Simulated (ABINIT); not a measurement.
# WC (Fm-3m) in ABINIT: settings compared

One crystal, WC, is run at these levels: BLYP, AM05, r2SCAN; tasks: single point.

Program: ABINIT 10.8.3 (patched build). These are calculated values, not measurements. Logs are shortened: lines on timing, memory, paths and dates and some standing lists are left out, and cuts for length are marked. The log counts tension as positive stress, the text compression.

## 1. Starting point

The structure is cubic, space group Fm-3m (No. 225). The conventional cell has a = 4.385 Å, b = 4.385 Å, c = 4.385 Å, α = 90.00°, β = 90.00°, γ = 90.00°. W (site symmetry m-3m) has 6 C at 2.19 Å as nearest neighbours. C (site symmetry m-3m) has 6 W at 2.19 Å as nearest neighbours.

Measurements of this composition are mostly on another form, of space group No. 187.

## 2. Single point, BLYP

The input, run.abi:

```
# Pseudopotentials
pp_dirpath "./"
pseudos "W.GGA_PBE-JTH.xml, C.GGA_PBE-JTH.xml"

# Structure
acell 3*1.0
rprim
     0.0000000000     4.1435722378     4.1435722378
     4.1435722378     0.0000000000     4.1435722378
     4.1435722378     4.1435722378     0.0000000000
ntypat 2
znucl 74 6
natom 2
typat 1 2
xred
     0.0000000000     0.0000000000     0.0000000000
     0.5000000000     0.5000000000     0.5000000000

# Plane-wave basis
ecut 23.0
pawecutdg 45.0
pawxcdev 0

# k points
kptopt 1
ngkpt 10 10 10
nshiftk 1
shiftk 0.0 0.0 0.0

# Exchange and correlation
ixc -106131

# Bands and occupations
nband 13
occopt 3
tsmear 0.05 eV

# SCF cycle
nstep 100
tolvrs 1.0e-9

# Output
iomode 3
prtwf 0
prtden 0
prteig 0
prtebands 0
enunit 2
```

Potentials or basis: JTH PAW PBE v2.0.

The run is started by

```
abinit run.abi > log 2>&1
```

run.abo:

```text
.Version 10.8.3 of ABINIT
 Symmetries : space group Fm -3 m (#225); Bravais cF (face-center cubic)
================================================================================
 Values of the parameters that define the memory need of the present run
     intxc =       0    ionmov =       0      iscf =      17    lmnmax =      18
     lnmax =       6     mgfft =      27  mpssoang =       3    mqgrid =    3001
     natom =       2  nloc_mem =       2    nspden =       1   nspinor =       1
    nsppol =       1      nsym =      48    n1xccc =       1    ntypat =       2
    occopt =       3   xclevel =       2
       mpw =         763          nfft =       19683          nkpt =          47
 PAW method is used; the additional fine FFT grid is defined by:
   mgfftf=        36    nfftf =     46656
================================================================================
================================================================================

--------------------------------------------------------------------------------
------------- Echo of variables that govern the present computation ------------
--------------------------------------------------------------------------------
 -outvars: echo values of preprocessed input variables --------
            acell      1.0000000000E+00  1.0000000000E+00  1.0000000000E+00 Bohr
              amu      1.83850000E+02  1.20110000E+01
             ecut      2.30000000E+01 Hartree
           enunit           2
              ixc     -106131
         kptrlatt       10    0    0      0   10    0      0    0   10
          kptrlen      5.85989606E+01
            natom           2
            nband          13
            ngfft          27      27      27
          ngfftdg          36      36      36
             nkpt          47
            nstep         100
             nsym          48
           ntypat           2
           occopt           3
        pawecutdg      4.50000000E+01 Hartree
         pawxcdev           0
           prtden           0
        prtebands           0
           prteig           0
            prtwf           0
            rprim      0.0000000000E+00  4.1435722378E+00  4.1435722378E+00
                       4.1435722378E+00  0.0000000000E+00  4.1435722378E+00
                       4.1435722378E+00  4.1435722378E+00  0.0000000000E+00
          spgroup         225
           tolvrs      1.00000000E-09
           tsmear      1.83746611E-03 Hartree
            typat      1  2
           useylm           1
           xangst      0.0000000000E+00  0.0000000000E+00  0.0000000000E+00
                       2.1926839985E+00  2.1926839985E+00  2.1926839985E+00
            xcart      0.0000000000E+00  0.0000000000E+00  0.0000000000E+00
                       4.1435722378E+00  4.1435722378E+00  4.1435722378E+00
             xred      0.0000000000E+00  0.0000000000E+00  0.0000000000E+00
                       5.0000000000E-01  5.0000000000E-01  5.0000000000E-01
            znucl       74.00000    6.00000

================================================================================

 chkinp: Checking input parameters for consistency.

================================================================================
== DATASET  1 ==================================================================

--- !DatasetInfo
iteration_state: {dtset: 1, }
dimensions: {natom: 2, nkpt: 47, mband: 13, nsppol: 1, nspinor: 1, nspden: 1, mpw: 763, }
cutoff_energies: {ecut:  23.0, pawecutdg:  45.0, }
electrons: {nelect:   1.80000000E+01, charge:   0.00000000E+00, occopt:   3.00000000E+00, tsmear:   1.83746611E-03, }
meta: {optdriver: 0, ionmov: 0, optcell: 0, iscf: 17, paral_kgb: 0, }
...

 Real(R)+Recip(G) space primitive vectors, cartesian coordinates (Bohr,Bohr^-1):
 R(1)=  0.0000000  4.1435722  4.1435722  G(1)= -0.1206688  0.1206688  0.1206688
 R(2)=  4.1435722  0.0000000  4.1435722  G(2)=  0.1206688 -0.1206688  0.1206688
 R(3)=  4.1435722  4.1435722  0.0000000  G(3)=  0.1206688  0.1206688 -0.1206688
 Unit cell volume ucvol=  1.4228357E+02 bohr^3
 Angles (23,13,12)=  6.00000000E+01  6.00000000E+01  6.00000000E+01 degrees

 Coarse grid specifications (used for wave-functions):

 getcut: wavevector=  0.0000  0.0000  0.0000  ngfft=  27  27  27
         ecut(hartree)=     23.000   => boxcut(ratio)=   2.05824

 Fine grid specifications (used for densities):

 getcut: wavevector=  0.0000  0.0000  0.0000  ngfft=  36  36  36
         ecut(hartree)=     45.000   => boxcut(ratio)=   2.03442

--- Pseudopotential description ------------------------------------------------
- pspini: atom type   1  psp file is ./W.GGA_PBE-JTH.xml
 Pseudopotential format is: paw10
 basis_size (lnmax)=  6 (lmn_size= 18), orbitals=   0   0   1   1   2   2
 Spheres core radius: rc_sph= 2.41188978
 Shapefunction is BESSEL type: shapef(r,l)=aa(1,l)*jl(q(1,l)*r)+aa(2,l)*jl(q(2,l)*r)
[... 52 lines left out ...]
comment   : Summary of ground state results
lattice_vectors:
- [  0.0000000,   4.1435722,   4.1435722, ]
- [  4.1435722,   0.0000000,   4.1435722, ]
- [  4.1435722,   4.1435722,   0.0000000, ]
lattice_lengths: [   5.85990,    5.85990,    5.85990, ]
lattice_angles: [ 60.000,  60.000,  60.000, ] # degrees, (23, 13, 12)
lattice_volume:   1.4228357E+02
convergence: {deltae: -3.993E-12, res2:  2.071E-10, residm:  6.044E-07, diffor: null, }
etotal    :  -7.46562163E+01
entropy   :   0.00000000E+00
fermie    :   4.34056910E-01
cartesian_stress_tensor: # hartree/bohr^3
- [ -3.99425239E-04,   0.00000000E+00,   0.00000000E+00, ]
- [  0.00000000E+00,  -3.99425239E-04,   0.00000000E+00, ]
- [  0.00000000E+00,   0.00000000E+00,  -3.99425239E-04, ]
pressure_GPa:   1.1751E+01
xred      :
- [  0.0000E+00,   0.0000E+00,   0.0000E+00,  W]
- [  5.0000E-01,   5.0000E-01,   5.0000E-01,  C]
cartesian_forces: # hartree/bohr
- [ -0.00000000E+00,  -0.00000000E+00,  -0.00000000E+00, ]
- [ -0.00000000E+00,  -0.00000000E+00,  -0.00000000E+00, ]
force_length_stats: {min:   0.00000000E+00, max:   0.00000000E+00, mean:   0.00000000E+00, }
...

 Integrated electronic density in atomic spheres:
 ------------------------------------------------
 Atom  Sphere_radius  Integrated_density
    1        2.41189         11.80502834
    2        1.50737          2.53707771

================================================================================

 ----iterations are completed or convergence reached----

 Mean square residual over all n,k,spin=   18.306E-10; max=  60.437E-08
 reduced coordinates (array xred) for    2 atoms
       0.000000000000      0.000000000000      0.000000000000
       0.500000000000      0.500000000000      0.500000000000
 rms dE/dt=  0.0000E+00; max dE/dt=  0.0000E+00; dE/dt below (all hartree)
    1       0.000000000000      0.000000000000      0.000000000000
    2       0.000000000000      0.000000000000      0.000000000000

 cartesian coordinates (angstrom) at end:
    1      0.00000000000000     0.00000000000000     0.00000000000000
    2      2.19268399848656     2.19268399848656     2.19268399848656

 cartesian forces (hartree/bohr) at end:
    1     -0.00000000000000    -0.00000000000000    -0.00000000000000
    2     -0.00000000000000    -0.00000000000000    -0.00000000000000
 frms,max,avg= 0.0000000E+00 0.0000000E+00   0.000E+00  0.000E+00  0.000E+00 h/b

 cartesian forces (eV/Angstrom) at end:
    1     -0.00000000000000    -0.00000000000000    -0.00000000000000
    2     -0.00000000000000    -0.00000000000000    -0.00000000000000
 frms,max,avg= 0.0000000E+00 0.0000000E+00   0.000E+00  0.000E+00  0.000E+00 e/A
 length scales=  1.000000000000  1.000000000000  1.000000000000 bohr
              =  0.529177210544  0.529177210544  0.529177210544 angstroms
 Fermi (or HOMO) energy (hartree) =   0.43406   Average Vxc (hartree)=  -0.46867
 Eigenvalues (hartree) for nkpt=  47  k points:
 kpt#   1, nband= 13, wtk=  0.00100, kpt=  0.0000  0.0000  0.0000 (reduced coord)
  -2.34236   -1.01917   -1.01917   -1.01917   -0.14253    0.33333    0.33333    0.33333
   0.39323    0.39323    0.39323    0.39766    0.39766
      occupation numbers for kpt#   1
   2.00000    2.00000    2.00000    2.00000    2.00000    2.00000    2.00000    2.00000
   2.00000    2.00000    2.00000    2.00000    2.00000
 prteigrs : prtvol=0 or 1, do not print more k-points.

 Fermi (or HOMO) energy (eV) =  11.81129   Average Vxc (eV)= -12.75326
 Eigenvalues (   eV  ) for nkpt=  47  k points:
 kpt#   1, nband= 13, wtk=  0.00100, kpt=  0.0000  0.0000  0.0000 (reduced coord)
 -63.73889  -27.73304  -27.73304  -27.73304   -3.87843    9.07028    9.07028    9.07028
  10.70047   10.70047   10.70047   10.82075   10.82075
 prteigrs : prtvol=0 or 1, do not print more k-points.

--- !EnergyTerms
iteration_state     : {dtset: 1, }
comment             : Components of total free energy in Hartree
kinetic             :  1.02660412880821E+01
hartree             :  1.06807975769920E+01
xc                  : -9.70210918752769E+00
Ewald energy        : -6.60083123949537E+01
psp_core            :  6.50842939588279E+00
local_psp           : -3.06094427881388E+01
PAW spherical_terms :  4.20861897745003E+00
internal            : -7.46559771322133E+01
'-kT*entropy'       : -2.35852168092973E-04
total_energy        : -7.46562129843814E+01
total_energy_eV     : -2.03149904718022E+03
...

--- !EnergyTermsDC
iteration_state     : {dtset: 1, }
comment             : '"Double-counting" decomposition of free energy'
band_energy         : -8.89024814566760E+00
Ewald energy        : -6.60083123949537E+01
psp_core            :  6.50842939588279E+00
xc_dc               : -1.40651708521230E+01
PAW spherical_terms :  7.79932154565294E+00
internal            : -7.46559804512086E+01
'-kT*entropy'       : -2.35852168092973E-04
total_energy_dc     : -7.46562163033767E+01
total_energy_dc_eV  : -2.03149913749469E+03
...

--- !EnergyTermsWithPAWCore
iteration_state     : {dtset: 1, }
comment             : 'Components of total free energy, including PAW core contributions'
Total energy        : -1.61819082428796E+04
Total energy DC     : -1.61819082461986E+04
Total energy (eV)   : -4.40332155394021E+05
Total energy DC (eV): -4.40332155484335E+05
...

 Cartesian components of stress tensor (hartree/bohr^3)
  sigma(1 1)= -3.99425239E-04  sigma(3 2)=  0.00000000E+00
  sigma(2 2)= -3.99425239E-04  sigma(3 1)=  0.00000000E+00
  sigma(3 3)= -3.99425239E-04  sigma(2 1)=  0.00000000E+00

-Cartesian components of stress tensor (GPa)         [Pressure=  1.1751E+01 GPa]
- sigma(1 1)= -1.17514963E+01  sigma(3 2)=  0.00000000E+00
- sigma(2 2)= -1.17514963E+01  sigma(3 1)=  0.00000000E+00
- sigma(3 3)= -1.17514963E+01  sigma(2 1)=  0.00000000E+00

== END DATASET(S) ==============================================================
================================================================================

 -outvars: echo values of variables after computation  --------
            acell      1.0000000000E+00  1.0000000000E+00  1.0000000000E+00 Bohr
           etotal     -7.4656216303E+01
            fcart     -0.0000000000E+00 -0.0000000000E+00 -0.0000000000E+00
                      -0.0000000000E+00 -0.0000000000E+00 -0.0000000000E+00
            rprim      0.0000000000E+00  4.1435722378E+00  4.1435722378E+00
                       4.1435722378E+00  0.0000000000E+00  4.1435722378E+00
                       4.1435722378E+00  4.1435722378E+00  0.0000000000E+00
           strten     -3.9942523923E-04 -3.9942523923E-04 -3.9942523923E-04
                       0.0000000000E+00  0.0000000000E+00  0.0000000000E+00
           xangst      0.0000000000E+00  0.0000000000E+00  0.0000000000E+00
                       2.1926839985E+00  2.1926839985E+00  2.1926839985E+00
             xred      0.0000000000E+00  0.0000000000E+00  0.0000000000E+00
                       5.0000000000E-01  5.0000000000E-01  5.0000000000E-01
 Calculation completed.
```

Wall time 30 s (1 thread of Arm Neoverse V1, shared host); peak memory 0.11 GiB.

Results:

| Property | Result |
| --- | --- |
| Free energy | -2031.4991 eV |
| Pressure | 11.8 GPa |
| Band gap on the k mesh | none (metal or under the smearing width) |
| Valence electrons inside the program's atomic spheres | W 11.80; C 2.54 |

Caveat: the PAW data sets were made with another functional, which shifts forces and pressure a little. The run has no spin-orbit coupling, so splittings on W are missing.

## 3. Single point, AM05

Edit run.abi of step 2 so:

```diff
@@ -30,3 +30,3 @@
 # Exchange and correlation
-ixc -106131
+ixc -120135
```

Potentials or basis: JTH PAW PBE v2.0.

The run is started by

```
abinit run.abi > log 2>&1
```

run.abo:

```text
.Version 10.8.3 of ABINIT
 Symmetries : space group Fm -3 m (#225); Bravais cF (face-center cubic)
================================================================================
 Values of the parameters that define the memory need of the present run
     intxc =       0    ionmov =       0      iscf =      17    lmnmax =      18
     lnmax =       6     mgfft =      27  mpssoang =       3    mqgrid =    3001
     natom =       2  nloc_mem =       2    nspden =       1   nspinor =       1
    nsppol =       1      nsym =      48    n1xccc =       1    ntypat =       2
    occopt =       3   xclevel =       2
       mpw =         763          nfft =       19683          nkpt =          47
 PAW method is used; the additional fine FFT grid is defined by:
   mgfftf=        36    nfftf =     46656
================================================================================
================================================================================

--------------------------------------------------------------------------------
------------- Echo of variables that govern the present computation ------------
--------------------------------------------------------------------------------
 -outvars: echo values of preprocessed input variables --------
            acell      1.0000000000E+00  1.0000000000E+00  1.0000000000E+00 Bohr
              amu      1.83850000E+02  1.20110000E+01
             ecut      2.30000000E+01 Hartree
           enunit           2
              ixc     -120135
         kptrlatt       10    0    0      0   10    0      0    0   10
          kptrlen      5.85989606E+01
[... 220 lines left out ...]
PAW spherical_terms :  7.77889936205394E+00
internal            : -7.47988610478935E+01
'-kT*entropy'       : -2.32520084386139E-04
total_energy_dc     : -7.47990935679779E+01
total_energy_dc_eV  : -2.03538702592752E+03
...

--- !EnergyTermsWithPAWCore
iteration_state     : {dtset: 1, }
comment             : 'Components of total free energy, including PAW core contributions'
Total energy        : -1.61718265770411E+04
Total energy DC     : -1.61718265719460E+04
Total energy (eV)   : -4.40057819290887E+05
Total energy DC (eV): -4.40057819152243E+05
...

 Cartesian components of stress tensor (hartree/bohr^3)
  sigma(1 1)=  4.02223557E-04  sigma(3 2)=  0.00000000E+00
  sigma(2 2)=  4.02223557E-04  sigma(3 1)=  0.00000000E+00
  sigma(3 3)=  4.02223557E-04  sigma(2 1)=  0.00000000E+00

-Cartesian components of stress tensor (GPa)         [Pressure= -1.1834E+01 GPa]
- sigma(1 1)=  1.18338256E+01  sigma(3 2)=  0.00000000E+00
- sigma(2 2)=  1.18338256E+01  sigma(3 1)=  0.00000000E+00
- sigma(3 3)=  1.18338256E+01  sigma(2 1)=  0.00000000E+00

== END DATASET(S) ==============================================================
================================================================================

 -outvars: echo values of variables after computation  --------
            acell      1.0000000000E+00  1.0000000000E+00  1.0000000000E+00 Bohr
           etotal     -7.4799093568E+01
            fcart     -0.0000000000E+00 -0.0000000000E+00 -0.0000000000E+00
                      -0.0000000000E+00 -0.0000000000E+00 -0.0000000000E+00
            rprim      0.0000000000E+00  4.1435722378E+00  4.1435722378E+00
                       4.1435722378E+00  0.0000000000E+00  4.1435722378E+00
                       4.1435722378E+00  4.1435722378E+00  0.0000000000E+00
           strten      4.0222355692E-04  4.0222355692E-04  4.0222355692E-04
                       0.0000000000E+00  0.0000000000E+00  0.0000000000E+00
           xangst      0.0000000000E+00  0.0000000000E+00  0.0000000000E+00
                       2.1926839985E+00  2.1926839985E+00  2.1926839985E+00
             xred      0.0000000000E+00  0.0000000000E+00  0.0000000000E+00
                       5.0000000000E-01  5.0000000000E-01  5.0000000000E-01
 Calculation completed.
```

Run time: 34 s. Hardware: 1 thread of Arm Neoverse V1, shared host; peak memory 0.11 GiB.

What came out:

```
Free energy                                           : -2035.3870 eV
Pressure                                              : -11.8 GPa
Band gap on the k mesh                                : none (metal or under the smearing width)
Valence electrons inside the program's atomic spheres : W 11.79; C 2.47
```

Levels at points of the mesh, in eV from the Fermi level:
```tsv
k point	band 7	band 8	band 9	band 10	band 11	band 12
(0.00, 0.00, 0.00)	-2.82	-2.82	-1.06	-1.06	-1.06	-1.03
(0.50, 0.00, 0.00)	-6.62	-6.62	0.99	0.99	2.28	4.84
(0.50, 0.50, 0.00)	-5.67	-2.52	-2.52	0.80	2.23	2.23
```

Caveat: the PAW data sets were made with another functional, which shifts forces and pressure a little. Spin-orbit coupling is left out, which matters for the levels of W.

## 4. Single point, r2SCAN

Edit run.abi of step 3 so:

```diff
@@ -21,3 +21,2 @@
 pawecutdg 45.0
-pawxcdev 0
 
@@ -30,3 +29,5 @@
 # Exchange and correlation
-ixc -120135
+ixc -497498
+usekden 1
+pawxcdev 0
 
@@ -39,3 +40,3 @@
 nstep 100
-tolvrs 1.0e-9
+tolvrs 1.0e-7
```

The run is started by

```
abinit run.abi > log 2>&1
```

It took 90 s on 1 thread of Arm Neoverse V1, shared host; peak memory 0.12 GiB.

The run converged. Its results:

```
Free energy                                           : -864.7713 eV
Pressure                                              : -3.1 GPa
Band gap on the k mesh                                : none (metal or under the smearing width)
Valence electrons inside the program's atomic spheres : W 11.79; C 2.50
```

Levels at points of the mesh, in eV from the Fermi level:
```csv
k point,band 5,band 6,band 7,band 8,band 9,band 10,band 11,band 12,band 13
"(0.00, 0.00, 0.00)",-16.75,-2.89,-2.89,-2.89,-1.20,-1.20,-1.20,-1.08,-1.08
"(0.50, 0.00, 0.00)",-12.11,-10.22,-6.98,-6.98,1.02,1.02,2.42,5.32,9.10
"(0.50, 0.50, 0.00)",-14.53,-5.94,-5.93,-2.74,-2.74,0.79,2.27,2.27,5.65
```

Caveat: totals of a meta-GGA on PAW files have another zero than those of a GGA; the PAW data sets were made with another functional, which shifts forces and pressure a little.

## 5. Overview

```csv
level,gap on the mesh (eV),pressure (GPa)
BLYP,none,11.8
AM05,none,-11.8
r2SCAN,none,-3.1
```

Alike in all rows: task single point; potentials or basis JTH PAW PBE v2.0; no spin polarisation; cell as given; k mesh 10 × 10 × 10; cutoff (eV) 626; smearing fermi-dirac 0.05 eV.

Every run on the cell as given and a fine mesh finds a metal. The pressure there spans -11.8 GPa (AM05) to 11.8 GPa (BLYP); a positive pressure means that this level wants a larger cell, a negative one a smaller.

Caveats: the PAW data sets were made with another functional, which shifts forces and pressure a little; totals of a meta-GGA on PAW files have another zero than those of a GGA (some runs).

Absolute energies hang on the potentials; compare differences alone.
